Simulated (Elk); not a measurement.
# Na: Kohn–Sham core eigenvalues

```yaml
crystal:
  lattice:
    - [3.19665, -1.85655, 0.00000]
    - [3.19665, 1.85655, 0.00000]
    - [-2.17445, 0.00000, 9.36485]
  atoms:
    - { symbol: Na, position: [0.00000, 0.00000, 0.00000] }
    - { symbol: Na, position: [0.22242, 0.22242, 0.66668] }
    - { symbol: Na, position: [0.77758, 0.77758, 0.33332] }
```

Atoms are numbered in the order listed.

Structure from Materials Project entry mp-973198 (possibly hypothetical), not relaxed further.

All numbers below come from DFT, PBE, all-electron APW+lo, Dirac cores, scalar-relativistic bands in Elk 11.2.3 with local patches.

The runs use a Γ-centred 10×10×4 k mesh, Fermi–Dirac smearing of 0.0544 eV, R·Kmax = 8 on the mean sphere radius, lmax = 10, no spin polarisation; local orbitals for empty d or f shells were added to the species files; no run of a second program bears this one out, and levels, gaps and moments can depend on Elk's basis and start.

Levels are Kohn–Sham eigenvalues in eV below the Fermi level. Cores are solved by the Dirac equation on point nuclei, without Breit or QED terms; the bands are scalar-relativistic. These are initial-state values: measured binding energies are usually larger (except deep s levels of the heaviest atoms), while splittings and shifts carry over better.

Na1 (sphere radius 2.20 bohr, 10.04 e inside): 1s 1029.84
Na2 (sphere radius 2.20 bohr, 10.04 e inside): 1s 1029.84

Shifts from these values (positive: deeper below the Fermi level) under changes of the run:

```tsv
change	Na1 1s (eV)	Na2 1s (eV)
volume scaled by 0.94	-0.05	-0.05
volume scaled by 0.98	-0.02	-0.02
volume scaled by 1.01	+0.01	+0.01
volume scaled by 1.04	+0.04	+0.04
volume scaled by 0.96	-0.04	-0.04
volume scaled by 0.99	-0.01	-0.01
volume scaled by 1.02	+0.02	+0.02
volume scaled by 1.06	+0.05	+0.05
```

Cost: 9 timed runs behind this (inputs of 3 atoms) took 3.1 to 13 min of wall time each (median 6.1 min), on one thread of various Arm Neoverse and Intel Xeon processors. Launch command: `OMP_NUM_THREADS=1 elk`. The hosts were shared, so the times are rough.
